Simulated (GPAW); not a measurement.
Runs of GPAW 26.7.0 on CuO (Tenorite). Symmetry: C2/c, No. 15, monoclinic system. The conventional cell has a = 4.684 Å, b = 3.423 Å, c = 5.129 Å, α = 90.00°, β = 99.54°, γ = 90.00°. Cu (site symmetry -1) is surrounded by 4 O at 1.95 to 1.96 Å. Around O (site symmetry 2) lie 4 Cu at 1.95 to 1.96 Å. 

| task | level | potentials or basis | k mesh | cutoff (eV) | maxiter | convergence | band path | band points | mesh quality | gap on the mesh (eV) | pressure (GPa) | largest force (eV/Å) |
| --- | --- | --- | --- | --- | --- | --- | --- | --- | --- | --- | --- | --- |
| single point | PBE | GPAW PAW data sets (gpaw-data 1.2.1), pw | 6 × 6 × 3 | 650 | 120 | default | - | - | coarse | none | (a) | 0.17 |
| band structure | LDA | the program's PAW data sets (release 1.2.1) made for this functional, pw | 6 × 6 × 4 | 800 | 150 | - | GYFLI,I1ZF1,YX1,XGN,MG | 100 | coarse | - | (b) | 0.43 |
| single point | PBEsol | PAW data sets generated in the run's folder for this functional, pw | 10 × 10 × 5 | 800 | 150 | - | - | - | not flagged | none | -0.1 | 0.26 |
| band structure | PBEsol | PAW data sets generated in the run's folder for this functional, pw | 6 × 6 × 4 | 800 | 150 | - | GYFLI,I1ZF1,YX1,XGN,MG | 100 | coarse | - | -0.1 | 0.29 |

Alike in all rows: no spin polarisation; cell as given; smearing fermi-dirac 0.05 eV.

Problem. Estimate the missing entries.

Solution. (a) 6.0; (b) -8.1.

Caveats: some runs use coarse meshes; with this Cu data set, volumes or pressures lay over 1.5 % or 2 GPa off other programs in two to four cells of ten; the run has no spin polarisation; semilocal functionals often make such compounds metallic where correlation or magnetic order opens a gap, which also shifts bond lengths; the cutoff is short for stress and forces, so pressures can be off by a GPa or more (some runs).

A gap of «none» marks a metal or a gap under the smearing width.

Wall-clock times with 4 atoms in the input: PBE single point, 58 s; LDA band structure, 4.7 min; PBEsol single point, 5.5 min; PBEsol band structure, 6.3 min. They ran on one thread of various Arm Neoverse and Intel Xeon processors. This isn't a like-for-like benchmark. The hosts were shared with other jobs.
